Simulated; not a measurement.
BaO: input, output and frames of a trajectory

Level of theory: DFT PBEsol, scalar-relativistic, plane waves, PAW. The runs took a 420 eV cutoff, a shifted (0.5, 0.5, 0.5 steps) 2×2×2 mesh and Fermi–Dirac smearing (0.16 eV). The mesh is coarse. No spin polarisation.

16 atoms, starting at 1.06 times the perfect crystal's volume (space group P4/nmm, the cell as given, not relaxed at this level); Langevin thermostat at 1800 K (friction 0.05 fs⁻¹), fixed cell; 30 steps of 8 fs. The run is short and not equilibrated. The time step is too long for these atoms, so the motion is inaccurate.

The run converged.

The run took 58 s on 4 threads of Intel(R) Xeon(R) 6975P-C (Granite Rapids), with other jobs on the host, peak memory 0.98 GiB.

Command:
```bash
dft run input.yaml --threads 4 --pin off --max-ram 5120MiB --backend cpu --events-out ev --progress --plain --runs-dir out
```

Input:
```yaml
crystal:
  lattice:
    - [-4.8525586779, 4.8525586779, 4.0288542632]
    - [4.8525586779, -4.8525586779, 4.0288542632]
    - [4.8525586779, 4.8525586779, -4.0288542632]
  atoms:
    - { symbol: Ba, position: [0.38623, 0.13623, 0.25] }
    - { symbol: Ba, position: [0.88623, 0.63623, 0.25] }
    - { symbol: Ba, position: [0.88623, 0.13623, 0.75] }
    - { symbol: Ba, position: [0.38623, 0.63623, 0.75] }
    - { symbol: Ba, position: [0.36377, 0.61377, 0.25] }
    - { symbol: Ba, position: [0.86377, 0.11377, 0.25] }
    - { symbol: Ba, position: [0.86377, 0.61377, 0.75] }
    - { symbol: Ba, position: [0.36377, 0.11377, 0.75] }
    - { symbol: O, position: [0.25, 0.25, 0.5] }
    - { symbol: O, position: [0.75, 0.75, 0.5] }
    - { symbol: O, position: [0.75, 0.25, 0.0] }
    - { symbol: O, position: [0.25, 0.75, 0.0] }
    - { symbol: O, position: [0.0, 0.0, 0.0] }
    - { symbol: O, position: [0.5, 0.5, 0.0] }
    - { symbol: O, position: [0.5, 0.0, 0.5] }
    - { symbol: O, position: [0.0, 0.5, 0.5] }
basis:
  ecutwfc: 420
kpoints:
  mp_grid: { grid: [2, 2, 2], shift: [0.5, 0.5, 0.5] }
hamiltonian:
  xc: pbesol
scf:
  occupations: { method: fermi_dirac, width: 0.1551 }
  lower_state_search: "off"
  convergence: { dr2_threshold: 1.0e-07 }
output:
  forces: true
  stress: true
md:
  timestep: 8.0
  n_steps: 30
  ensemble: nvt_langevin
  temperature: 1800.0
  initial_velocities: maxwell_boltzmann
  seed: 26149
  friction: 0.05
```

Output (its end):
```
...
SCF converged after 8 iterations
Free energy (F): -51403.438390 eV
Harris-Foulkes:  -51403.438390 eV  (|F-HF|=1.48e-9)
Internal energy: -51403.436381 eV  (E = F + TS)
E sigma→0 (E₀):  -51403.437386 eV
Entropy (-TS):   -0.002009 eV (-0.126 meV/atom)
Fermi energy:    8.667756 eV
--- Per-component energies (eV) ---
  E_band       = -302.859575
  E_kinetic    = 2744.371252
  E_local      = -5317.914384  (includes V_loc(G=0)·N_el)
  E_nonlocal   = 855.069445
  E_hartree    = 1917.166614
  E_xc         = -1925.601316
  E_vxc        = -1843.255172  (∫ρ·V_xc dr)
  E_paw        = -42338.270617  (= ΣΔE_a)
  E_vpaw       = -575.482623  (= ΣTr[D̂ρ^β])
  E_aug_tail   = 0.018918  (compensation charges beyond the density's cutoff)
  E_ewald      = -7339.770063
  E_core_change = 1.493768  (= ΣΔE_core)
  E_smearing   = -0.002009  (= −TS)
  E_closure    = 0.000000  (closes the sum)
  Σ components = -51403.438390   (vs F -51403.438390, Δ=0.00e0)
--- Forces (eV/Å), atoms counted from 1 ---
  atom   1  Ba     0.02125132    -0.56058505    -0.29357386
  atom   2  Ba     0.35738906     0.45875089     0.18812352
  atom   3  Ba    -0.45755704     0.67884123    -0.25944985
  atom   4  Ba     0.16647227    -1.13403865     0.14941975
  atom   5  Ba     0.01793631     2.02219284     0.76512790
  atom   6  Ba     1.12926142     0.29995851    -1.05277989
  atom   7  Ba     0.58668090     0.12294029     1.37054874
  atom   8  Ba     0.35678222    -1.00657942    -1.15684191
  atom   9  O     -1.16851755    -0.16636382     0.76322936
  atom  10  O     -0.44776701     0.50437790    -0.44659528
  atom  11  O      0.25643862     1.55715741     0.22888670
  atom  12  O     -0.49816066    -0.23959844     0.02921963
  atom  13  O      0.15474961    -0.41143785     0.16748601
  atom  14  O     -0.42858536    -0.91873923    -0.06293317
  atom  15  O     -0.81420755    -1.35482670     0.22337086
  atom  16  O      0.76784165     0.14797883    -0.61323512
  max |Σ_I F_I| component: 2.87e-5 eV/Å
--- Stress (GPa, compression-positive) ---
       -4.830367      -0.351971       0.700724
       -0.351971      -2.550095      -0.655383
        0.700724      -0.655383      -2.867936
  P = ⅓ Tr σ = -3.4161 GPa (-34.161 kbar)
--- MD trajectory: 30 steps, t = 0.0 → 240.0 fs ---
  final state: T = 2064.5 K   F+E_penalty+E_count = -51403.43839004 eV   E_kin = 4.269641 eV
```

Frames along the run (Å, eV/Å; dE is the potential energy from the first frame):

```xyz
16
Lattice="-4.853 4.853 4.029 4.853 -4.853 4.029 4.853 4.853 -4.029" Properties=species:S:1:pos:R:3:forces:R:3 pbc="T T T" time_fs=0.00 dE_eV=0.0000 T_K=1688
Ba    0.000    2.426    1.098    0.000    0.000   -0.702
Ba    0.000    2.426    5.127    0.000    0.000   -0.702
Ba    0.000    7.279    1.098    0.000    0.000   -0.702
Ba    4.853    2.426    1.098    0.000    0.000   -0.702
Ba    2.426    0.000    2.931    0.000    0.000    0.702
Ba   -2.426    4.853    2.931    0.000    0.000    0.702
Ba    2.426    4.853    2.931    0.000    0.000    0.702
Ba    2.426    4.853   -1.098    0.000    0.000    0.702
O     2.426    2.426    0.000    0.000    0.000    0.000
O     2.426    2.426    4.029    0.000    0.000    0.000
O    -2.426    2.426    4.029    0.000    0.000    0.000
O     2.426   -2.426    4.029    0.000    0.000    0.000
O     0.000    0.000    0.000    0.000    0.000    0.000
O     0.000    0.000    4.029    0.000    0.000    0.000
O     0.000    4.853    0.000    0.000    0.000    0.000
O     4.853    0.000    0.000    0.000    0.000    0.000
16
Lattice="-4.853 4.853 4.029 4.853 -4.853 4.029 4.853 4.853 -4.029" Properties=species:S:1:pos:R:3:forces:R:3 pbc="T T T" time_fs=16.00 dE_eV=0.5777 T_K=1495
Ba    0.026    2.381    1.086   -0.041    0.124   -0.015
Ba   -0.066    2.481    5.024    0.509   -0.233    0.177
Ba    0.017    7.238    1.074   -0.177    0.060   -0.318
Ba    4.875    2.370    1.071    0.206   -0.205   -0.261
Ba    2.419   -0.002    2.938    0.060    0.135    0.695
Ba   -2.456    4.846    2.955   -0.060    0.079    0.656
Ba    2.463    4.846    2.851   -0.047   -0.062    1.576
Ba    2.489    4.814   -1.054   -0.227    0.094    0.204
O     2.419    2.455    0.195    0.462    0.104   -0.193
O     2.465    2.203    4.224    0.006    0.750   -0.380
O    -2.442    2.593    4.151    0.008   -0.418   -0.167
O     2.517   -2.458    4.328   -0.542   -0.205   -0.671
O     0.107    0.023    0.227   -0.413   -0.182   -0.746
O     0.036    0.121    3.950   -0.402   -0.519    0.201
O    -0.005    4.962   -0.081    0.436   -0.243   -0.005
O     4.931   -0.097    0.106    0.220    0.720   -0.751
16
Lattice="-4.853 4.853 4.029 4.853 -4.853 4.029 4.853 4.853 -4.029" Properties=species:S:1:pos:R:3:forces:R:3 pbc="T T T" time_fs=40.00 dE_eV=1.3889 T_K=1301
Ba    0.075    2.376    1.063   -0.041   -0.031   -0.229
Ba   -0.061    2.551    4.919    0.709   -0.450    0.729
Ba    0.020    7.221    1.073   -0.112   -0.174    0.274
Ba    4.968    2.342    1.087    1.095   -0.153    1.026
Ba    2.442   -0.027    2.992    0.142    0.260    0.801
Ba   -2.494    4.770    3.070    0.020    0.063    0.180
Ba    2.394    4.811    2.849    0.785   -0.314    0.846
Ba    2.560    4.788   -1.025   -0.196   -0.117   -0.155
O     2.824    2.496    0.543   -2.642    0.139   -0.815
O     2.630    2.211    4.401   -1.225    0.412   -0.627
O    -2.493    2.598    4.440    0.737    0.053   -0.454
O     2.562   -2.153    4.601    0.518    0.067   -0.562
O     0.094   -0.026    0.195   -0.283    0.551   -0.475
O    -0.108    0.095    4.008    0.547    0.334    0.067
O     0.124    5.007   -0.427    0.003   -0.462    0.370
O     5.073    0.010   -0.041   -0.057   -0.177   -0.975
16
Lattice="-4.853 4.853 4.029 4.853 -4.853 4.029 4.853 4.853 -4.029" Properties=species:S:1:pos:R:3:forces:R:3 pbc="T T T" time_fs=56.00 dE_eV=1.5450 T_K=1133
Ba    0.086    2.381    1.071   -0.001   -0.102   -0.108
Ba   -0.126    2.542    4.921    1.292   -0.113    0.601
Ba   -0.056    7.180    1.084    0.653   -0.114    0.462
Ba    4.997    2.390    1.047    0.599   -0.335    0.875
Ba    2.473   -0.009    2.995    0.229    0.337    1.002
Ba   -2.517    4.774    3.142   -0.008    0.162   -0.103
Ba    2.421    4.842    2.876    1.333   -0.294    0.326
Ba    2.593    4.760   -0.978   -1.130   -0.245   -0.735
O     2.774    2.487    0.567   -2.029   -0.071   -0.675
O     2.629    2.244    4.474   -1.816    0.027   -0.833
O    -2.466    2.666    4.551    0.306    0.258   -0.321
O     2.591   -2.243    4.709    0.347    0.507   -0.701
O    -0.025   -0.040    0.061    0.114    0.610   -0.161
O    -0.217    0.172    3.991    1.492    0.250    0.338
O     0.107    5.079   -0.395   -0.272   -0.556    0.016
O     5.157    0.103   -0.281   -1.111   -0.321    0.014
16
Lattice="-4.853 4.853 4.029 4.853 -4.853 4.029 4.853 4.853 -4.029" Properties=species:S:1:pos:R:3:forces:R:3 pbc="T T T" time_fs=72.00 dE_eV=1.8907 T_K=1598
Ba    0.096    2.415    1.107   -0.174    0.047   -0.021
Ba   -0.218    2.529    4.886    2.495    0.117    0.999
Ba   -0.053    7.086    1.036    1.341    0.168    0.984
Ba    5.045    2.404    0.988   -0.378   -0.484    0.438
Ba    2.491    0.031    2.938    0.060    0.502    1.316
Ba   -2.510    4.797    3.165   -0.238    0.499   -0.418
Ba    2.569    4.784    2.893    0.750   -0.216    0.295
Ba    2.614    4.784   -0.970   -1.068   -0.372   -0.963
O     2.583    2.588    0.585   -0.427   -0.339   -0.248
O     2.643    2.202    4.563   -1.915   -0.190   -1.116
O    -2.411    2.660    4.423   -0.708    0.309   -0.376
O     2.515   -2.416    4.725    0.702    0.785   -0.844
O    -0.045    0.051    0.080    0.577    0.206   -0.116
O    -0.157    0.271    3.981    1.492   -0.269    0.210
O     0.218    5.092   -0.341   -0.978   -0.651   -0.391
O     5.248    0.128   -0.413   -1.531   -0.111    0.249
16
Lattice="-4.853 4.853 4.029 4.853 -4.853 4.029 4.853 4.853 -4.029" Properties=species:S:1:pos:R:3:forces:R:3 pbc="T T T" time_fs=96.00 dE_eV=1.4699 T_K=1811
Ba    0.167    2.478    1.103   -0.696    0.453    0.385
Ba   -0.226    2.528    4.927    2.005    0.034    0.314
Ba    0.048    6.951    0.950   -0.145    0.164    0.810
Ba    5.077    2.462    0.914   -0.489   -0.496    0.426
Ba    2.487    0.051    2.860   -0.454    0.321    0.932
Ba   -2.536    4.825    3.135    0.793    1.023   -1.417
Ba    2.710    4.685    2.971   -0.429   -0.069    1.339
Ba    2.590    4.773   -0.908   -0.223   -0.028   -1.073
O     2.565    2.724    0.438   -0.170    0.002    0.146
O     2.546    2.484    4.425   -0.290    0.384   -0.824
O    -2.450    2.762    4.231   -0.133   -0.953    0.559
O     2.511   -2.471    4.761    1.072    0.367   -0.999
O     0.241    0.283    0.135   -1.005   -0.538   -0.228
O     0.086    0.212    3.914    0.232    0.134    0.249
O     0.025    4.917   -0.390   -0.160   -0.212   -0.236
O     5.028    0.367   -0.446    0.091   -0.587   -0.381
16
Lattice="-4.853 4.853 4.029 4.853 -4.853 4.029 4.853 4.853 -4.029" Properties=species:S:1:pos:R:3:forces:R:3 pbc="T T T" time_fs=112.00 dE_eV=2.0615 T_K=1587
Ba    0.202    2.529    1.109   -0.907    0.612    0.839
Ba   -0.209    2.537    4.953    1.145   -0.313   -0.406
Ba    0.068    6.842    0.924   -0.740    1.327    1.931
Ba    5.099    2.523    0.882    0.335   -0.617   -0.067
Ba    2.509    0.039    2.842   -0.979    0.120    0.407
Ba   -2.546    4.851    3.122    0.352    0.626   -1.135
Ba    2.733    4.616    3.000   -0.137    0.876    0.361
Ba    2.540    4.771   -0.911    0.401    0.467   -0.752
O     2.638    2.926    0.494   -0.125   -0.088   -0.184
O     2.565    2.617    4.123   -0.633   -0.411    0.368
O    -2.641    2.849    4.309    1.756   -0.960    0.280
O     2.612   -2.416    4.689   -0.001    0.367   -0.573
O     0.224    0.359    0.248   -0.275   -0.635   -0.719
O     0.353    0.231    3.968   -1.111    0.263    0.540
O    -0.149    4.943   -0.243    1.112   -1.424   -1.426
O     5.029    0.381   -0.778   -0.193   -0.208    0.538
16
Lattice="-4.853 4.853 4.029 4.853 -4.853 4.029 4.853 4.853 -4.029" Properties=species:S:1:pos:R:3:forces:R:3 pbc="T T T" time_fs=128.00 dE_eV=2.3703 T_K=1538
Ba    0.199    2.555    1.113   -1.117    0.720    0.975
Ba   -0.195    2.510    4.982    0.604    0.037   -0.491
Ba    0.018    6.792    0.943   -0.191    1.263    1.788
Ba    5.127    2.563    0.866    0.484   -0.401   -0.274
Ba    2.511    0.026    2.854   -1.005   -0.200    0.268
Ba   -2.582    4.872    3.146    0.676    0.409   -1.204
Ba    2.752    4.583    3.007   -0.014    2.382   -0.802
Ba    2.530    4.777   -0.963    0.305    0.402   -0.212
O     2.547    2.997    0.508    0.889   -0.175   -0.556
O     2.613    2.665    3.935   -0.499   -2.143    1.398
O    -2.677    2.848    4.301    1.514   -1.327    0.037
O     2.704   -2.375    4.331   -1.056    0.294   -0.405
O     0.321    0.328    0.293   -0.723   -0.567   -0.161
O     0.345    0.216    4.104   -0.895   -0.007    0.364
O    -0.169    4.858   -0.175    1.320   -0.845   -1.606
O     5.010    0.071   -0.840   -0.293    0.160    0.881
16
Lattice="-4.853 4.853 4.029 4.853 -4.853 4.029 4.853 4.853 -4.029" Properties=species:S:1:pos:R:3:forces:R:3 pbc="T T T" time_fs=144.00 dE_eV=1.5794 T_K=1803
Ba    0.165    2.562    1.095   -0.547    0.741   -0.002
Ba   -0.187    2.514    5.004    0.381    0.138   -0.290
Ba   -0.019    6.758    1.043   -0.199   -0.052    0.804
Ba    5.122    2.562    0.928    0.144   -0.086   -0.628
Ba    2.535    0.037    2.858   -0.559   -0.458    0.485
Ba   -2.617    4.845    3.182    1.264   -0.291   -1.264
Ba    2.761    4.634    2.979   -0.280    1.064   -0.270
Ba    2.593    4.795   -1.008    0.094    0.409   -0.321
O     2.580    3.028    0.437    0.670   -1.181    0.335
O     2.611    2.607    4.013   -0.360   -1.075    0.569
O    -2.749    2.586    4.449    1.785   -0.137   -0.878
O     2.740   -2.359    3.892   -0.839    0.180    0.271
O     0.375    0.194    0.243   -1.681    0.106    0.712
O     0.168    0.091    4.111    0.162    0.109    0.429
O     0.145    4.682   -0.398   -0.195    0.477   -0.642
O     4.858   -0.130   -0.830    0.159    0.056    0.688
16
Lattice="-4.853 4.853 4.029 4.853 -4.853 4.029 4.853 4.853 -4.029" Properties=species:S:1:pos:R:3:forces:R:3 pbc="T T T" time_fs=168.00 dE_eV=1.8367 T_K=1566
Ba    0.112    2.658    1.011    0.449    0.428   -0.087
Ba   -0.132    2.497    5.006    0.653    0.484    0.164
Ba    0.026    6.861    1.124    0.255   -0.155    0.283
Ba    5.133    2.621    1.068   -0.737   -0.657   -0.702
Ba    2.603    0.011    2.845   -0.563    1.843   -0.821
Ba   -2.613    4.782    3.252    0.902    0.202   -0.227
Ba    2.784    4.716    3.010   -0.463   -0.249    0.229
Ba    2.713    4.801   -0.992   -0.073   -0.216   -0.469
O     2.679    2.873    0.555    0.304   -0.556    0.067
O     2.750    2.434    4.075   -0.278    0.306    0.147
O    -2.540    2.538    4.501    0.484    0.027   -1.124
O     2.974   -1.998    3.551   -0.524   -2.571    1.297
O     0.200    0.188    0.271   -0.809   -0.127   -0.047
O     0.061   -0.082    4.047    0.954    0.476    0.904
O     0.389    4.672   -0.560   -0.781    0.676    0.397
O     4.829   -0.080   -0.469    0.229    0.089   -0.011
16
Lattice="-4.853 4.853 4.029 4.853 -4.853 4.029 4.853 4.853 -4.029" Properties=species:S:1:pos:R:3:forces:R:3 pbc="T T T" time_fs=184.00 dE_eV=1.6482 T_K=1669
Ba    0.101    2.712    1.016    0.261   -0.032   -0.100
Ba   -0.080    2.449    5.000    0.441    0.508    0.310
Ba    0.058    6.895    1.201    0.788    0.020   -0.191
Ba    5.161    2.631    1.113   -0.700   -1.091   -0.243
Ba    2.647   -0.044    2.865   -0.327    1.861   -0.807
Ba   -2.550    4.742    3.265   -0.247    0.411   -0.165
Ba    2.762    4.673    2.985    0.009   -0.158    0.637
Ba    2.800    4.832   -0.946   -0.539   -0.189   -0.222
O     2.629    2.951    0.695    0.700   -0.148   -0.073
O     2.916    2.400    4.118   -0.842    0.363    0.059
O    -2.398    2.507    4.249   -0.025   -0.425   -0.634
O     3.042   -2.137    3.450   -0.490   -2.116    0.739
O     0.094    0.206    0.347   -0.129   -0.348   -0.278
O     0.280   -0.184    4.035    0.128    0.676    0.652
O     0.329    4.797   -0.458   -0.028    0.436    0.322
O     4.640   -0.170   -0.341    1.002    0.231   -0.003
16
Lattice="-4.853 4.853 4.029 4.853 -4.853 4.029 4.853 4.853 -4.029" Properties=species:S:1:pos:R:3:forces:R:3 pbc="T T T" time_fs=200.00 dE_eV=2.0729 T_K=1457
Ba    0.123    2.691    1.065   -0.255   -0.137   -0.506
Ba   -0.034    2.432    5.029    0.187    0.327   -0.101
Ba    0.059    6.863    1.290    1.078    0.103   -0.262
Ba    5.167    2.591    1.028   -0.158   -1.292    0.330
Ba    2.685   -0.111    2.892    0.053    1.821   -0.753
Ba   -2.512    4.702    3.330   -1.092    0.704   -0.654
Ba    2.719    4.666    2.942    0.213   -0.095    0.962
Ba    2.857    4.818   -0.914   -0.548    0.208   -0.831
O     2.708    3.049    0.659    0.191   -0.540    0.214
O     3.039    2.411    4.235   -2.056    0.340   -0.272
O    -2.282    2.444    3.881    0.275   -0.718    0.215
O     2.998   -2.281    3.410   -0.189   -1.337    0.375
O    -0.140    0.203    0.258    0.785   -0.057    0.059
O     0.499   -0.248    3.991   -0.806    1.082    0.634
O     0.144    4.952   -0.279    0.770   -0.550    0.191
O     4.616   -0.197   -0.431    1.553    0.142    0.400
16
Lattice="-4.853 4.853 4.029 4.853 -4.853 4.029 4.853 4.853 -4.029" Properties=species:S:1:pos:R:3:forces:R:3 pbc="T T T" time_fs=224.00 dE_eV=2.4036 T_K=2366
Ba    0.085    2.736    1.114   -0.248   -0.368   -0.732
Ba    0.039    2.387    5.000    0.620    0.163   -0.167
Ba    0.197    6.814    1.361   -0.538    0.453   -0.701
Ba    5.236    2.536    1.038    1.033   -1.643    0.807
Ba    2.706   -0.217    2.915    0.473    2.391   -0.168
Ba   -2.585    4.793    3.514    0.358    0.234   -0.801
Ba    2.739    4.655    2.952    0.342   -0.321    1.044
Ba    2.866    4.838   -0.886   -0.148   -0.671   -1.358
O     3.109    2.892    0.516   -2.121   -0.416    0.395
O     2.934    2.103    4.352   -0.928    0.668    0.157
O    -2.208    2.294    3.603    0.402    1.227    0.461
O     3.201   -2.439    3.239    0.055   -0.872    0.171
O    -0.142    0.134    0.283    0.874   -0.096    0.387
O     0.663   -0.198    4.101   -0.986    0.894    0.449
O     0.302    5.029   -0.172    0.373   -1.456    0.292
O     4.834   -0.058   -0.239    0.440   -0.189   -0.237
16
Lattice="-4.853 4.853 4.029 4.853 -4.853 4.029 4.853 4.853 -4.029" Properties=species:S:1:pos:R:3:forces:R:3 pbc="T T T" time_fs=240.00 dE_eV=2.5207 T_K=2064
Ba   -0.001    2.731    1.079    0.021   -0.561   -0.294
Ba    0.137    2.372    4.964    0.357    0.459    0.188
Ba    0.254    6.737    1.366   -0.458    0.679   -0.259
Ba    5.297    2.541    1.080    0.166   -1.134    0.149
Ba    2.770   -0.224    2.879    0.018    2.022    0.765
Ba   -2.702    4.895    3.531    1.129    0.300   -1.053
Ba    2.749    4.640    2.891    0.587    0.123    1.371
Ba    2.881    4.831   -0.929    0.357   -1.007   -1.157
O     3.079    2.677    0.425   -1.169   -0.166    0.763
O     2.933    1.935    4.613   -0.448    0.504   -0.447
O    -2.216    2.271    3.515    0.256    1.557    0.229
O     3.309   -2.519    3.172   -0.498   -0.240    0.029
O    -0.076    0.204    0.472    0.155   -0.411    0.167
O     0.632    0.062    4.357   -0.429   -0.919   -0.063
O     0.555    5.002   -0.158   -0.814   -1.355    0.223
O     4.862   -0.048   -0.024    0.768    0.148   -0.613
```